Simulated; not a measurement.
Al: the effect of functional

Crystal: Al.

```xyz
1
Lattice="0.0000 2.0382 2.0382 2.0382 0.0000 2.0382 2.0382 2.0382 0.0000" Properties=species:S:1:pos:R:3 pbc="T T T"
Al    0.0000    0.0000    0.0000
```

The cell isn't the ideal one: volume scaled by 1.02.

Alike in all runs:

| Quantity | Value |
| --- | --- |
| Program | unnamed code |
| Task | single point |
| Potentials or basis | all-electron LAPW, scalar-relativistic |
| Basis error allowed | 0.001 eV/atom |
| k mesh | 11 × 11 × 11 |
| Occupations | fermi-dirac, width 0.05 eV |
| Spin | no spin polarisation |

```csv
functional,cutoff,pressure (GPa)
LDA,128 eV (chosen from the basis error),-4.9
PBEsol,128 eV (chosen from the basis error),?
r2SCAN,127 eV (chosen from the basis error),-4.7
```

Problem. What does the run with functional PBEsol give?

Solution. Pressure -3.3 GPa.

Wall time of the runs: LDA single point, 2.3 s; PBEsol single point, 2.5 s; r2SCAN single point, 2.9 s. They ran on one thread of AMD EPYC 7R43 (Zen 3). The times give a sense of scale, and aren't a controlled comparison. The hosts were shared, and the program was a development build.
